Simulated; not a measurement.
BiClO: from a migration barrier to a jump rate

The calculation used an electronic-structure code, DFT PBEsol, scalar-relativistic, plane waves, PAW. The runs took a 420 eV cutoff, a Γ-centred 4×4×4 mesh and Gaussian smearing (0.05 eV). Spin–orbit coupling is left out, which can shift energies with elements as heavy as these. No spin polarisation.

In a supercell of 24 sites an atom of Bi jumps into a neighbouring Bi vacancy, a = 3.73 Å from site to site in the perfect crystal, in a neutral cell. The half-way point, relaxed in its symmetry, lies 1.625 eV above the relaxed vacancy. Take it as the barrier; the order of the saddle wasn't checked, and the cell is small.

Task: With an assumed attempt frequency of 10¹³ s⁻¹, how often does the jump happen, and how fast does the vacancy diffuse?

Result: Transition-state theory gives Γ = ν exp(−E/k_BT), and one such jump direction contributes Γa²/6 to the vacancy's diffusion coefficient averaged over directions:

| T (K) | E/k_BT | Γ (1/s) | Γa²/6 (cm²/s) |
| --- | --- | --- | --- |
| 300 | 62.9 | 4.9 × 10^-15 | 1.1 × 10^-30 |
| 600 | 31.4 | 2.2 × 10^-1 | 5.2 × 10^-17 |
| 1000 | 18.9 | 6.4 × 10^4 | 1.5 × 10^-11 |
| 1500 | 12.6 | 3.5 × 10^7 | 8.0 × 10^-9 |

The rate reaches one jump a second at T = E/(k_B ln 10¹³) = 630 K. The number of equivalent jumps multiplies D if they link up through the crystal; a hop between two sites alone gives no long-range diffusion, which then waits on a higher barrier. In either case the atoms' own diffusion carries the vacancy concentration and a correlation factor besides. Rows above the melting point are formal, and so are rows where E/k_BT falls under about 3, since the theory needs rare jumps.

Task: How much does an error of 0.1 eV in the barrier matter?

Result: It multiplies the rate by exp(0.1 eV/k_BT): 48 at 300 K and 3.2 at 1000 K, more than the usual doubt about ν at low temperature.

Cost: 2 runs of about 24 core-minutes in all, on Intel Xeon Platinum 8488C (Sapphire Rapids) (shared hosts).